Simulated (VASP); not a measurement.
# GW on GaAs

How does the gap of GaAs change from the starting functional to GW? The cell is of the zinc-blende type, one of the forms listed for this formula. The start is a cell from a database of measured crystal structures.

Main program and level: VASP 6.6.1; r2SCAN; plane waves and PAW (As_GW, Ga_d_GW), in the first sound run; inputs show where later runs differ.

**Measured values to reproduce.**

For GaAs, zincblende (semi-insulating GaAs(001) reference substrate, 300 K), “Evidence of valence band perturbations in GaAsN/GaAs(001): A combined variable-angle spectroscopic ellipsometry and modulated photoreflectance investigation” (2008, arxiv:0805.2212) gives, by modulated photoreflectance, low-field lineshape fit: band gap (direct gap E0 at Gamma from PR) 1.418 ± 0.005 eV.

Report form: the programs' logs are mostly left out.

**1. The structure**

Symmetry: F-43m, No. 216, cubic system. The conventional cell has a = 5.654 Å, b = 5.654 Å, c = 5.654 Å, α = 90.00°, β = 90.00°, γ = 90.00°. As has 4 Ga at 2.45 Å nearest. Nearest to Ga lie 4 As at 2.45 Å. Farther neighbours are not listed.

Coordinates:

```cif
data_structure
_symmetry_space_group_name_H-M 'F-43m'
_symmetry_Int_Tables_number 216
_cell_length_a 5.6537
_cell_length_b 5.6537
_cell_length_c 5.6537
_cell_angle_alpha 90.000
_cell_angle_beta 90.000
_cell_angle_gamma 90.000
_cell_volume 180.72
loop_
_atom_site_label
_atom_site_type_symbol
_atom_site_symmetry_multiplicity
_atom_site_Wyckoff_symbol
_atom_site_fract_x
_atom_site_fract_y
_atom_site_fract_z
_atom_site_occupancy
As1 As 4 c 0.25000 0.25000 0.25000 1
Ga1 Ga 4 a 0.00000 0.00000 0.00000 1
```

**2. Empty bands, functional r2SCAN**

ALGO = Exact makes the empty bands from the converged ground state in one step. LOPTICS writes the k-derivatives of the orbitals (WAVEDER), which give the long-wavelength limit of the screening.

Contents of INCAR:

```
SYSTEM = GaAs
PREC = Accurate
ENCUT = 430
ISMEAR = 0
SIGMA = 0.01
LREAL = .FALSE.
METAGGA = R2SCAN
LASPH = .TRUE.
NBANDS = 136
ALGO = Exact
NELM = 1
LWAVE = .TRUE.
LCHARG = .FALSE.
LOPTICS = .TRUE.
NEDOS = 1000
CSHIFT = 0.1
```

Contents of POSCAR:

```
GaAs
1.0
    0.0000000000      2.8268500000      2.8268500000
    2.8268500000      0.0000000000      2.8268500000
    2.8268500000      2.8268500000      0.0000000000
As Ga
1 1
Direct
    0.7500000000      0.7500000000      0.7500000000
    0.0000000000      0.0000000000      0.0000000000
```

Contents of KPOINTS:

```
Automatic mesh
0
Gamma
6 6 6
0 0 0
```

Potentials, in the order of the species: As_GW and Ga_d_GW (PBE family, release 64).

On the command line:

```console
mpirun -np 8 vasp_std
```

The job ended after 54 s (8 MPI ranks of AMD EPYC 7R43, shared host; peak memory 1 GiB; 5.5 min of CPU time).

The gap is read on the k-mesh alone, so it is an upper bound where the band edges lie off the mesh. The PAW data sets were made with PBE, which is usual practice but a small mismatch for other functionals.

Numbers from this step:

```yaml
gap_on_the_k_mesh: 0.9870 eV
least_direct_gap_on_the_k_mesh: 0.9870 eV
```

WAVECAR now holds 136 bands for 18 electrons. Its independent-particle dielectric tensor has xx, yy, zz = 19.5, 19.5, 19.5 on this mesh, which isn't tested for convergence in mesh or bands and lacks local fields.

**3. G0W0, functional r2SCAN, start r2SCAN**

This step: G0W0 on r2SCAN; plane waves and PAW (As_GW, Ga_d_GW) (VASP 6.6.1).

One pass of GW corrects the levels to first order, with G and W from the starting orbitals.

Contents of INCAR:

```
SYSTEM = GaAs
PREC = Accurate
ENCUT = 430
ISMEAR = 0
SIGMA = 0.01
LREAL = .FALSE.
METAGGA = R2SCAN
LASPH = .TRUE.
NBANDS = 136
ALGO = EVGW0
NELMGW = 1
ENCUTGW = 120
NOMEGA = 64
PRECFOCK = Fast
NBANDSGW = 24
LWAVE = .FALSE.
LCHARG = .FALSE.
```

POSCAR is that of step 2.

KPOINTS is that of step 2.

On the command line:

```console
mpirun -np 8 vasp_std
```

The job ended after 9.9 min (8 MPI ranks; peak memory 1.9 GiB).

This step gave:

```yaml
quasiparticle_gap_on_the_mesh: 1.627 eV
smallest_direct_quasiparticle_gap_on_the_mesh: 1.627 eV
gap_of_the_starting_orbitals_on_the_mesh: 0.9870 eV
```

GW takes the gap from 0.987 to 1.627 eV. Spin-orbit coupling is left out. The value holds for 136 bands, ENCUTGW = 120 eV and this mesh, and isn't shown to be converged in them.

**4. Orbitals for another starting point**

This step: PBE; plane waves and PAW (As_GW, Ga_d_GW) (VASP 6.6.1).

A hybrid converges faster from good orbitals, so a cheap PBE run writes WAVECAR first.

Contents of INCAR:

```
SYSTEM = GaAs
PREC = Accurate
ENCUT = 430
EDIFF = 1E-05
NELM = 100
ISMEAR = 0
SIGMA = 0.01
LREAL = .FALSE.
ALGO = Normal
GGA = PE
NBANDS = 15
LORBIT = 11
LWAVE = .TRUE.
LCHARG = .FALSE.
KPAR = 8
```

POSCAR is that of step 3.

KPOINTS is that of step 3.

On the command line:

```console
mpirun -np 8 vasp_std
```

Run time: 7.4 s. Hardware: 8 MPI ranks; peak memory 0.97 GiB; 41 s of CPU time.

This step gave:

```
free energy (TOTEN)            : -8.216 eV
Fermi energy                   : 3.911 eV
pressure                       : 3.337 GPa
gap on the k-mesh              : 0.5061 eV
least direct gap on the k-mesh : 0.5061 eV
```

The run ends at a pressure of 3.34 GPa.

**5. Another starting point, functional HSE with 0.08 exact exchange**

This step: HSE with 0.08 exact exchange; plane waves and PAW (As_GW, Ga_d_GW) (VASP 6.6.1).

To see how much the result owes to its start, the ground state is made again with HSE with 0.08 exact exchange. EDIFF is tight for accurate orbitals, and a narrow smearing avoids fractional occupations.

Contents of INCAR:

```
SYSTEM = GaAs
PREC = Accurate
ENCUT = 430
EDIFF = 1E-08
NELM = 100
ISMEAR = 0
SIGMA = 0.01
LREAL = .FALSE.
ALGO = Normal
LHFCALC = .TRUE.
AEXX = 0.08
GGA = PE
LASPH = .TRUE.
NBANDS = 15
PRECFOCK = Fast
LORBIT = 11
LWAVE = .TRUE.
LCHARG = .FALSE.
KPAR = 8
HFSCREEN = 0.2
```

POSCAR is that of step 4.

KPOINTS is that of step 4.

The WAVECAR or CHGCAR of an earlier step is read.

On the command line:

```console
mpirun -np 8 vasp_std
```

Run time: 6.6 min. Hardware: 8 MPI ranks; peak memory 1.8 GiB.

Numbers from this step:

* free energy (TOTEN): -8.716 eV
* Fermi energy: 3.800 eV
* gap on the k-mesh: 0.7766 eV
* least direct gap on the k-mesh: 0.7766 eV

**6. Empty bands, functional HSE with 0.08 exact exchange**

The next step needs empty bands that the ground-state run didn't converge, so the Hamiltonian is diagonalised exactly for NBANDS bands, in a single step. LOPTICS writes the k-derivatives of the orbitals (WAVEDER), which give the long-wavelength limit of the screening.

Contents of INCAR:

```
SYSTEM = GaAs
PREC = Accurate
ENCUT = 430
ISMEAR = 0
SIGMA = 0.01
LREAL = .FALSE.
LHFCALC = .TRUE.
AEXX = 0.08
GGA = PE
LASPH = .TRUE.
NBANDS = 136
PRECFOCK = Fast
HFSCREEN = 0.2
ALGO = Exact
NELM = 1
LWAVE = .TRUE.
LCHARG = .FALSE.
LOPTICS = .TRUE.
NEDOS = 1000
CSHIFT = 0.1
```

POSCAR is that of step 5.

KPOINTS is that of step 5.

The run starts from files that an earlier step left in the folder.

On the command line:

```console
mpirun -np 8 vasp_std
```

It took 40 min on 8 MPI ranks; peak memory 2 GiB.

**7. G0W0, functional HSE with 0.08 exact exchange, start HSE with 0.08 exact exchange**

This step: G0W0 on HSE with 0.08 exact exchange; plane waves and PAW (As_GW, Ga_d_GW) (VASP 6.6.1).

Contents of INCAR:

```
SYSTEM = GaAs
PREC = Accurate
ENCUT = 430
ISMEAR = 0
SIGMA = 0.01
LREAL = .FALSE.
LHFCALC = .TRUE.
AEXX = 0.08
GGA = PE
LASPH = .TRUE.
NBANDS = 136
PRECFOCK = Fast
HFSCREEN = 0.2
ALGO = EVGW0
NELMGW = 1
ENCUTGW = 120
NOMEGA = 64
NBANDSGW = 24
LWAVE = .FALSE.
LCHARG = .FALSE.
```

POSCAR is that of step 6.

KPOINTS is that of step 6.

The run starts from files that an earlier step left in the folder.

On the command line:

```console
mpirun -np 8 vasp_std
```

It took 6.1 min on 8 MPI ranks; peak memory 2.7 GiB; 49 min of CPU time.

GW takes the gap from 0.777 to 1.532 eV. That is -95 meV against G0W0 on r2SCAN. Spin-orbit coupling is left out. The value holds for 136 bands, ENCUTGW = 120 eV and this mesh, and isn't shown to be converged in them.

**8. Another starting point, functional HSE with 0.16 exact exchange**

This step: HSE with 0.16 exact exchange; plane waves and PAW (As_GW, Ga_d_GW) (VASP 6.6.1).

To see how much the result owes to its start, the ground state is made again with HSE with 0.16 exact exchange. EDIFF is tight for accurate orbitals, and a narrow smearing avoids fractional occupations.

Contents of INCAR:

```
SYSTEM = GaAs
PREC = Accurate
ENCUT = 430
EDIFF = 1E-08
NELM = 100
ISMEAR = 0
SIGMA = 0.01
LREAL = .FALSE.
ALGO = Normal
LHFCALC = .TRUE.
AEXX = 0.16
GGA = PE
LASPH = .TRUE.
NBANDS = 15
PRECFOCK = Fast
LORBIT = 11
LWAVE = .TRUE.
LCHARG = .FALSE.
KPAR = 8
HFSCREEN = 0.2
```

POSCAR is that of step 7.

KPOINTS is that of step 7.

On the command line:

```console
mpirun -np 8 vasp_std
```

It took 4.4 min on 8 MPI ranks; peak memory 1.8 GiB.

**9. Empty bands, functional HSE with 0.16 exact exchange**

Contents of INCAR:

```
SYSTEM = GaAs
PREC = Accurate
ENCUT = 430
ISMEAR = 0
SIGMA = 0.01
LREAL = .FALSE.
LHFCALC = .TRUE.
AEXX = 0.16
GGA = PE
LASPH = .TRUE.
NBANDS = 136
PRECFOCK = Fast
HFSCREEN = 0.2
ALGO = Exact
NELM = 1
LWAVE = .TRUE.
LCHARG = .FALSE.
LOPTICS = .TRUE.
NEDOS = 1000
CSHIFT = 0.1
```

POSCAR is that of step 8.

KPOINTS is that of step 8.

The run starts from files that an earlier step left in the folder.

On the command line:

```console
mpirun -np 8 vasp_std
```

It took 37 min on 8 MPI ranks; peak memory 2.2 GiB.

**10. G0W0, functional HSE with 0.16 exact exchange, start HSE with 0.16 exact exchange**

This step: G0W0 on HSE with 0.16 exact exchange; plane waves and PAW (As_GW, Ga_d_GW) (VASP 6.6.1).

G0W0 keeps orbitals and screening fixed and shifts each of the lowest NBANDSGW levels once.

Contents of INCAR:

```
SYSTEM = GaAs
PREC = Accurate
ENCUT = 430
ISMEAR = 0
SIGMA = 0.01
LREAL = .FALSE.
LHFCALC = .TRUE.
AEXX = 0.16
GGA = PE
LASPH = .TRUE.
NBANDS = 136
PRECFOCK = Fast
HFSCREEN = 0.2
ALGO = EVGW0
NELMGW = 1
ENCUTGW = 120
NOMEGA = 64
NBANDSGW = 24
LWAVE = .FALSE.
LCHARG = .FALSE.
```

POSCAR is that of step 9.

KPOINTS is that of step 9.

The WAVECAR or CHGCAR of an earlier step is read.

On the command line:

```console
mpirun -np 8 vasp_std
```

Elapsed: 6.5 min, on 8 MPI ranks; peak memory 2.8 GiB; 51 min of CPU time.

GW takes the gap from 1.060 to 1.667 eV. That is +40 meV against G0W0 on r2SCAN. Spin-orbit coupling is left out. The value holds for 136 bands, ENCUTGW = 120 eV and this mesh, and isn't shown to be converged in them.

**11. Another starting point, functional HSE with 0.25 exact exchange**

This step: HSE with 0.25 exact exchange; plane waves and PAW (As_GW, Ga_d_GW) (VASP 6.6.1).

To see how much the result owes to its start, the ground state is made again with HSE with 0.25 exact exchange. A small SIGMA keeps every occupation at zero or full.

Contents of INCAR:

```
SYSTEM = GaAs
PREC = Accurate
ENCUT = 430
EDIFF = 1E-08
NELM = 100
ISMEAR = 0
SIGMA = 0.01
LREAL = .FALSE.
ALGO = Normal
LHFCALC = .TRUE.
AEXX = 0.25
GGA = PE
LASPH = .TRUE.
NBANDS = 15
PRECFOCK = Fast
LORBIT = 11
LWAVE = .TRUE.
LCHARG = .FALSE.
KPAR = 8
HFSCREEN = 0.2
```

POSCAR is that of step 10.

KPOINTS is that of step 10.

On the command line:

```console
mpirun -np 8 vasp_std
```

Wall time 5.7 min (8 MPI ranks); peak memory 1.9 GiB; 46 min of CPU time.

**12. Empty bands, functional HSE with 0.25 exact exchange**

Contents of INCAR:

```
SYSTEM = GaAs
PREC = Accurate
ENCUT = 430
ISMEAR = 0
SIGMA = 0.01
LREAL = .FALSE.
LHFCALC = .TRUE.
AEXX = 0.25
GGA = PE
LASPH = .TRUE.
NBANDS = 136
PRECFOCK = Fast
HFSCREEN = 0.2
ALGO = Exact
NELM = 1
LWAVE = .TRUE.
LCHARG = .FALSE.
LOPTICS = .TRUE.
NEDOS = 1000
CSHIFT = 0.1
```

POSCAR is that of step 11.

KPOINTS is that of step 11.

The run starts from files that an earlier step left in the folder.

On the command line:

```console
mpirun -np 8 vasp_std
```

Wall time 40 min (8 MPI ranks); peak memory 2.1 GiB; 5.3 h of CPU time.

**13. G0W0, functional HSE with 0.25 exact exchange, start HSE with 0.25 exact exchange**

This step: G0W0 on HSE with 0.25 exact exchange; plane waves and PAW (As_GW, Ga_d_GW) (VASP 6.6.1).

Contents of INCAR:

```
SYSTEM = GaAs
PREC = Accurate
ENCUT = 430
ISMEAR = 0
SIGMA = 0.01
LREAL = .FALSE.
LHFCALC = .TRUE.
AEXX = 0.25
GGA = PE
LASPH = .TRUE.
NBANDS = 136
PRECFOCK = Fast
HFSCREEN = 0.2
ALGO = EVGW0
NELMGW = 1
ENCUTGW = 120
NOMEGA = 64
NBANDSGW = 24
LWAVE = .FALSE.
LCHARG = .FALSE.
```

POSCAR is that of step 12.

KPOINTS is that of step 12.

The run starts from files that an earlier step left in the folder.

On the command line:

```console
mpirun -np 8 vasp_std
```

Wall time 7.1 min (8 MPI ranks); peak memory 2.8 GiB.

GW takes the gap from 1.397 to 1.819 eV. That is +192 meV against G0W0 on r2SCAN. Spin-orbit coupling is left out. The value holds for 136 bands, ENCUTGW = 120 eV and this mesh, and isn't shown to be converged in them.

**14. Another starting point, functional HSE with 0.33 exact exchange**

This step: HSE with 0.33 exact exchange; plane waves and PAW (As_GW, Ga_d_GW) (VASP 6.6.1).

To see how much the result owes to its start, the ground state is made again with HSE with 0.33 exact exchange. EDIFF is tight for accurate orbitals, and a narrow smearing avoids fractional occupations.

Contents of INCAR:

```
SYSTEM = GaAs
PREC = Accurate
ENCUT = 430
EDIFF = 1E-08
NELM = 100
ISMEAR = 0
SIGMA = 0.01
LREAL = .FALSE.
ALGO = Normal
LHFCALC = .TRUE.
AEXX = 0.33
GGA = PE
LASPH = .TRUE.
NBANDS = 15
PRECFOCK = Fast
LORBIT = 11
LWAVE = .TRUE.
LCHARG = .FALSE.
KPAR = 8
HFSCREEN = 0.2
```

POSCAR is that of step 13.

KPOINTS is that of step 13.

On the command line:

```console
mpirun -np 8 vasp_std
```

Wall time 6.3 min (8 MPI ranks); peak memory 1.8 GiB; 50 min of CPU time.

**15. Empty bands, functional HSE with 0.33 exact exchange**

Contents of INCAR:

```
SYSTEM = GaAs
PREC = Accurate
ENCUT = 430
ISMEAR = 0
SIGMA = 0.01
LREAL = .FALSE.
LHFCALC = .TRUE.
AEXX = 0.33
GGA = PE
LASPH = .TRUE.
NBANDS = 136
PRECFOCK = Fast
HFSCREEN = 0.2
ALGO = Exact
NELM = 1
LWAVE = .TRUE.
LCHARG = .FALSE.
LOPTICS = .TRUE.
NEDOS = 1000
CSHIFT = 0.1
```

POSCAR is that of step 14.

KPOINTS is that of step 14.

The WAVECAR or CHGCAR of an earlier step is read.

On the command line:

```console
mpirun -np 8 vasp_std
```

Elapsed: 35 min, on 8 MPI ranks; peak memory 2.2 GiB.

**16. G0W0, functional HSE with 0.33 exact exchange, start HSE with 0.33 exact exchange**

This step: G0W0 on HSE with 0.33 exact exchange; plane waves and PAW (As_GW, Ga_d_GW) (VASP 6.6.1).

Contents of INCAR:

```
SYSTEM = GaAs
PREC = Accurate
ENCUT = 430
ISMEAR = 0
SIGMA = 0.01
LREAL = .FALSE.
LHFCALC = .TRUE.
AEXX = 0.33
GGA = PE
LASPH = .TRUE.
NBANDS = 136
PRECFOCK = Fast
HFSCREEN = 0.2
ALGO = EVGW0
NELMGW = 1
ENCUTGW = 120
NOMEGA = 64
NBANDSGW = 24
LWAVE = .FALSE.
LCHARG = .FALSE.
```

POSCAR is that of step 15.

KPOINTS is that of step 15.

The run starts from files that an earlier step left in the folder.

On the command line:

```console
mpirun -np 8 vasp_std
```

Run time: 6.3 min. Hardware: 8 MPI ranks; peak memory 2.8 GiB; 50 min of CPU time.

GW takes the gap from 1.712 to 1.953 eV. That is +326 meV against G0W0 on r2SCAN. Spin-orbit coupling is left out. The value holds for 136 bands, ENCUTGW = 120 eV and this mesh, and isn't shown to be converged in them.

**17. Another starting point, functional HSE with 0.42 exact exchange**

This step: HSE with 0.42 exact exchange; plane waves and PAW (As_GW, Ga_d_GW) (VASP 6.6.1).

To see how much the result owes to its start, the ground state is made again with HSE with 0.42 exact exchange. A small SIGMA keeps every occupation at zero or full.

Contents of INCAR:

```
SYSTEM = GaAs
PREC = Accurate
ENCUT = 430
EDIFF = 1E-08
NELM = 100
ISMEAR = 0
SIGMA = 0.01
LREAL = .FALSE.
ALGO = Normal
LHFCALC = .TRUE.
AEXX = 0.42
GGA = PE
LASPH = .TRUE.
NBANDS = 15
PRECFOCK = Fast
LORBIT = 11
LWAVE = .TRUE.
LCHARG = .FALSE.
KPAR = 8
HFSCREEN = 0.2
```

POSCAR is that of step 16.

KPOINTS is that of step 16.

On the command line:

```console
mpirun -np 8 vasp_std
```

The job ended after 6 min (8 MPI ranks; peak memory 1.8 GiB).

**18. Empty bands, functional HSE with 0.42 exact exchange**

Contents of INCAR:

```
SYSTEM = GaAs
PREC = Accurate
ENCUT = 430
ISMEAR = 0
SIGMA = 0.01
LREAL = .FALSE.
LHFCALC = .TRUE.
AEXX = 0.42
GGA = PE
LASPH = .TRUE.
NBANDS = 136
PRECFOCK = Fast
HFSCREEN = 0.2
ALGO = Exact
NELM = 1
LWAVE = .TRUE.
LCHARG = .FALSE.
LOPTICS = .TRUE.
NEDOS = 1000
CSHIFT = 0.1
```

POSCAR is that of step 17.

KPOINTS is that of step 17.

The run starts from files that an earlier step left in the folder.

On the command line:

```console
mpirun -np 8 vasp_std
```

Run time: 37 min. Hardware: 8 MPI ranks; peak memory 2.2 GiB; 5 h of CPU time.

**19. G0W0, functional HSE with 0.42 exact exchange, start HSE with 0.42 exact exchange**

This step: G0W0 on HSE with 0.42 exact exchange; plane waves and PAW (As_GW, Ga_d_GW) (VASP 6.6.1).

Contents of INCAR:

```
SYSTEM = GaAs
PREC = Accurate
ENCUT = 430
ISMEAR = 0
SIGMA = 0.01
LREAL = .FALSE.
LHFCALC = .TRUE.
AEXX = 0.42
GGA = PE
LASPH = .TRUE.
NBANDS = 136
PRECFOCK = Fast
HFSCREEN = 0.2
ALGO = EVGW0
NELMGW = 1
ENCUTGW = 120
NOMEGA = 64
NBANDSGW = 24
LWAVE = .FALSE.
LCHARG = .FALSE.
```

POSCAR is that of step 18.

KPOINTS is that of step 18.

The run starts from files that an earlier step left in the folder.

On the command line:

```console
mpirun -np 8 vasp_std
```

Elapsed: 7.4 min, on 8 MPI ranks; peak memory 2.7 GiB; 58 min of CPU time.

GW takes the gap from 2.082 to 2.103 eV. That is +476 meV against G0W0 on r2SCAN. Spin-orbit coupling is left out. The value holds for 136 bands, ENCUTGW = 120 eV and this mesh, and isn't shown to be converged in them.

**20. Another starting point, functional HSE with 0.50 exact exchange**

This step: HSE with 0.50 exact exchange; plane waves and PAW (As_GW, Ga_d_GW) (VASP 6.6.1).

To see how much the result owes to its start, the ground state is made again with HSE with 0.50 exact exchange. EDIFF is tight for accurate orbitals, and a narrow smearing avoids fractional occupations.

Contents of INCAR:

```
SYSTEM = GaAs
PREC = Accurate
ENCUT = 430
EDIFF = 1E-08
NELM = 100
ISMEAR = 0
SIGMA = 0.01
LREAL = .FALSE.
ALGO = Normal
LHFCALC = .TRUE.
AEXX = 0.5
GGA = PE
LASPH = .TRUE.
NBANDS = 15
PRECFOCK = Fast
LORBIT = 11
LWAVE = .TRUE.
LCHARG = .FALSE.
KPAR = 8
HFSCREEN = 0.2
```

POSCAR is that of step 19.

KPOINTS is that of step 19.

On the command line:

```console
mpirun -np 8 vasp_std
```

Wall time 5.7 min (8 MPI ranks); peak memory 1.8 GiB; 45 min of CPU time.

[end of part 1 of 2]

[Lines on the potential files, build, host, timing and source positions are cut from VASP's logs without a mark.]

[Logs are printed without paths, hosts, clocks, repeated set-up lines and the standing remarks that a program may print on its own settings, such as how far it seeks lower states.]

[Hosts, paths, dates, database ids (printed as entryN), source tags and the programs' standing remarks are cut or masked in the printed files.]

[Pressures printed for these runs are not shown converged in the cutoff: they can be off by several GPa and have the wrong sign.]

[In band tables of VASP the shares of atoms and orbitals are scaled to a sum of 1 inside the atoms' spheres.]
